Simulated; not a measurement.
The cell is the one relaxed in the Materials Project (mp-1925), not relaxed further here; entries there can be hypothetical.

ZrS: DFT, PBE, all-electron LAPW, scalar-relativistic.

```yaml
crystal:
  lattice:
    - [0.0, 2.623508, 2.623508]
    - [2.623508, 0.0, 2.623508]
    - [2.623508, 2.623508, 0.0]
  atoms:
    - { symbol: Zr, position: [0.0, 0.0, 0.0] }
    - { symbol: S, position: [0.5, 0.5, 0.5] }
kpoints:
  mp_grid: { grid: [11, 11, 11] }
  band_path:
    path:
      - [0.0, 0.0, 0.0]
      - [0.5, 0.0, 0.5]
      - [0.625, 0.25, 0.625]
      - [0.375, 0.375, 0.75]
      - [0.0, 0.0, 0.0]
      - [0.5, 0.5, 0.5]
      - [0.5, 0.25, 0.75]
      - [0.5, 0.0, 0.5]
    npoints: 8
scf:
  occupations: { method: fermi_dirac, width: 0.05 }
hamiltonian:
  xc: pbe
  pseudopotentials: { kind: all_electron, lapw: { basis_error: 0.0005 } }
output:
  forces: true
  stress: true
  eigenvalues: true
  fatbands: true
  populations: true
  dos: { projected: true, de: 0.2, e_range: [-14, 8] }
```

Output:

```
Zr: projections on atomic orbitals take those of the free atom 1s2 2s2 2p6 3s2 3p6 3d10 4s2 4p6 4d2 5s2, of charge +0.00 (hamiltonian.pseudopotentials.projection_atoms)
S: projections on atomic orbitals take those of the free atom 1s2 2s2 2p6 3s2 3p4, of charge +0.00 (hamiltonian.pseudopotentials.projection_atoms)
LAPW: plane waves up to 7.750 Å⁻¹, error target 5.0e-4 eV per atom; small_component_spin mean_spin; S in spheres of 1.186 Å, 14 of its electrons in bands, Dirac shells []; Zr in spheres of 1.437 Å, 28 of its electrons in bands, Dirac shells []
Engine: dft
Pseudopotentials: kind: all_electron
Pseudopotential: Zr, LAPW, valence charge 28, Koelling and Harmon's equation, gaussian nucleus
Pseudopotential: S, LAPW, valence charge 14, Koelling and Harmon's equation, gaussian nucleus
Functional definition: PBE
  parameter kappa = 0.804
  parameter beta = 0.06672455060314922
  exchange = pbe_x(kappa = kappa, mu = beta*pi^2/3)
  correlation = pbe_c(beta = beta)
Crystal: 2 atoms, lattice volume = 36.114 Å³
Basis set: ecut = 228.85868686119747 eV, 283 PW (Γ), exchange–correlation at level 2
Bands: 26, of which v1, the nominal top of the filled ones, is band 21 counted from 1 (20 counted from 0)
Symmetry: 48 space group operations
Space group: Fm-3m (ITA 225), of the structure as read, at distance tolerance 3.3e-5 Å
k-points: 56 of 1331
Non-local potential: Zr, projectors of the file, none
Non-local potential: S, projectors of the file, none
Initial density: superposition of atomic densities (chi_scale 0.1, normalization cell, long waves kept (reshape's long-wave potential 0.00 eV rms))
Initial wavefunctions: plane waves of lowest kinetic energy (no species holds an atomic orbital)
Functional: x = pbe(κ = 0.804, μ = 0.2195149727645171), c = pbe(β = 0.06672455060314922)
iter 1 solved again at ethr=1.07e-3 eV; its pass at ethr=1.00e-1 eV (dr2=4.49e-1 eV) is discarded
SCF iter   1: F=—  HF=-108792.717034 eV  |F-HF|=—  |Δ(HF+E_count)|=         —  Δρ=2.63e-2  dr2=4.50e-1  ethr=1.07e-3  ⟨swp⟩=2.1  Hψ=9284  notcnv=0
preconditioner: auto → Kerker (q_TF=auto, 2.798 Å⁻¹)  [metal: Δε(μ)=0.029 eV  Ē_g=9.649 eV  σ=0.050 eV  W_gap=0.14  n_scr=14 (ndim 8)  ℏωp=19.5 eV  f_vac=0.000  D(μ)=1.76/eV (n_scr^D=14)]
SCF iter   2: F=—  HF=-108792.576678 eV  |F-HF|=—  |Δ(HF+E_count)|=   1.40e-1  Δρ=1.31e-2  dr2=1.14e-1  ethr=1.07e-3  ⟨swp⟩=2.0  Hψ=4649  notcnv=0
SCF iter   3: F=—  HF=-108792.569356 eV  |F-HF|=—  |Δ(HF+E_count)|=   7.32e-3  Δρ=8.53e-3  dr2=4.98e-2  ethr=2.72e-4  ⟨swp⟩=2.0  Hψ=4335  notcnv=0
iter 4 solved again at ethr=1.41e-6 eV; its pass at ethr=1.19e-4 eV (dr2=5.93e-4 eV) is discarded
SCF iter   4: F=—  HF=-108792.566912 eV  |F-HF|=—  |Δ(HF+E_count)|=         —  Δρ=1.68e-3  dr2=5.94e-4  ethr=1.41e-6  ⟨swp⟩=2.0  Hψ=7488  notcnv=0
the basis was enlarged: its passes take 511.6 KiB over the memory plan, 1 of 1 planned eigensolver slots
SCF iter   5: F=—  HF=-108792.565962 eV  |F-HF|=—  |Δ(HF+E_count)|=   9.49e-4  Δρ=4.32e-4  dr2=3.69e-5  ethr=1.41e-6  ⟨swp⟩=2.9  Hψ=4482  notcnv=0
SCF iter   6: F=—  HF=-108792.565971 eV  |F-HF|=—  |Δ(HF+E_count)|=   8.97e-6  Δρ=1.70e-4  dr2=1.51e-5  ethr=8.79e-8  ⟨swp⟩=2.6  Hψ=4449  notcnv=0
SCF iter   7: F=—  HF=-108792.565971 eV  |F-HF|=—  |Δ(HF+E_count)|=   3.04e-7  Δρ=5.61e-5  dr2=1.08e-6  ethr=3.58e-8  ⟨swp⟩=2.0  Hψ=4407  notcnv=0
SCF iter   8: F=—  HF=-108792.565970 eV  |F-HF|=—  |Δ(HF+E_count)|=   6.52e-7  Δρ=1.68e-5  dr2=1.28e-7  ethr=2.57e-9  ⟨swp⟩=2.8  Hψ=4456  notcnv=0
SCF iter   9: F=-108792.565970 eV  HF=-108792.565970 eV  |F-HF|=1.61e-8  |Δ(HF+E_count)|=  2.76e-10  Δρ=5.96e-6  dr2=2.21e-8  ethr=3.04e-10  ⟨swp⟩=2.0  Hψ=4407  notcnv=0
SCF 1 converged in 9 iterations: F = -108792.565970 eV  dr2 = 2.21e-8
NSCF: frozen V_eff on 57 k-points
SCF converged after 9 iterations
Free energy (F): -108792.565970 eV
Harris-Foulkes:  -108792.565970 eV  (|F-HF|=1.61e-8)
Internal energy: -108792.551738 eV  (E = F + TS)
E sigma→0 (E₀):  -108792.558854 eV
Entropy (-TS):   -0.014233 eV (-7.116 meV/atom)
Fermi energy:    16.267923 eV
--- Per-component energies (eV) ---
  E_band       = -4558.978436
  E_kinetic    = 112060.438094
  E_xc         = -3811.435096
  E_electrostatic = -217041.554736  (all electrons and nuclei)
  E_smearing   = -0.014233  (= −TS)
  E_closure    = 0.000000  (closes the sum)
  E_atoms      = -108778.393982  (free atoms, spherical and without spin; not in F)
  Σ components = -108792.565970   (vs F -108792.565970, Δ=0.00e0)
  Basis errors (estimates in eV, not in F): energy 1.7e-4 per atom: plane waves 1.5e-4 (8.5e-5 summed), levels above the bands 8.0e-53, relativity 3.4e-8, radial functions 2.1e-5, core shells 3.1e-7; eigenvalues (radial functions only) 8.8e-7; not estimated: angular momenta, meshes, grids; target (lapw.basis_error) 5.0e-4; muffin-tin radii S 1.186 Å, Zr 1.437 Å
--- Forces (eV/Å), atoms counted from 1 ---
  atom   1  Zr    -0.00000000    -0.00000000    -0.00000000
  atom   2  S      0.00000000    -0.00000000    -0.00000000
  max |Σ_I F_I| component: 1.17e-30 eV/Å
--- Stress (GPa, compression-positive) ---
       -1.287574       0.000000       0.000000
        0.000000      -1.287574      -0.000000
        0.000000      -0.000000      -1.287574
  P = ⅓ Tr σ = -1.2876 GPa (-12.876 kbar)
--- Band table (eV; the first three rows and the last of 56) ---
  k-point 0: bands = ["-296.6467", "-296.6467", "-296.6467", "-191.1704", "-153.8062", "-153.8062", "-153.7957", "-153.7957", "-153.7957", "-135.9440", "-135.9440", "-135.9440", "-33.7517", "-11.7196", "-11.7196", "-11.7196", "0.3773", "12.6959", "12.6959", "12.6959", "14.8991", "14.8991", "14.8991", "15.5715", "15.5715", "18.1180"]
  k-point 1: bands = ["-296.6467", "-296.6467", "-296.6467", "-191.1704", "-153.8062", "-153.8062", "-153.7957", "-153.7957", "-153.7957", "-135.9441", "-135.9440", "-135.9440", "-33.7496", "-11.7483", "-11.7221", "-11.7221", "0.4813", "12.0922", "12.3042", "12.3042", "15.0806", "15.0806", "15.1221", "16.1044", "16.1044", "18.5910"]
  k-point 2: bands = ["-296.6467", "-296.6467", "-296.6467", "-191.1704", "-153.8062", "-153.8062", "-153.7957", "-153.7957", "-153.7957", "-135.9441", "-135.9441", "-135.9441", "-33.7441", "-11.8240", "-11.7286", "-11.7286", "0.7712", "10.9300", "11.6015", "11.6015", "15.4627", "15.5217", "15.5217", "17.3108", "17.3108", "19.6714"]
  k-point 55: bands = ["-296.6467", "-296.6467", "-296.6467", "-191.1704", "-153.8062", "-153.8062", "-153.7957", "-153.7957", "-153.7957", "-135.9441", "-135.9441", "-135.9441", "-33.7177", "-11.9174", "-11.9093", "-11.8307", "1.5322", "9.9521", "10.2533", "10.5019", "15.9002", "16.6719", "18.1774", "18.5773", "18.6621", "23.3467"]
--- Löwdin populations: 2 sites ---
  site symbol       q [e]
     0     Zr     39.6814
     1      S     16.1799
  spilling = 0.002477 (of n_electrons = 56.000000)
```

populations.tsv:

```
# site	symbol	l	j	q
# orbitals = lowdin
# n_electrons = 56.000000
# spilling = 0.002477
# projection_atom_Zr: 1s2 2s2 2p6 3s2 3p6 3d10 4s2 4p6 4d2 5s2
# projection_atom_S: 1s2 2s2 2p6 3s2 3p4
0	Zr	0_1S	-	1.999998
0	Zr	0_2S	-	1.999926
0	Zr	0_3S	-	1.998636
0	Zr	0_4S	-	1.971202
0	Zr	0_5S	-	0.440517
0	Zr	1_2P	-	6.000000
0	Zr	1_3P	-	5.999957
0	Zr	1_4P	-	5.990600
0	Zr	2_3D	-	9.999982
0	Zr	2_4D	-	3.280556
1	S	0_1S	-	1.999869
1	S	0_2S	-	1.990741
1	S	0_3S	-	1.616372
1	S	1_2P	-	5.998750
1	S	1_3P	-	4.574182
```

The run behind this (2 atoms in its input) needed 19 s of wall time on one thread (processor not recorded). The program was a development build.
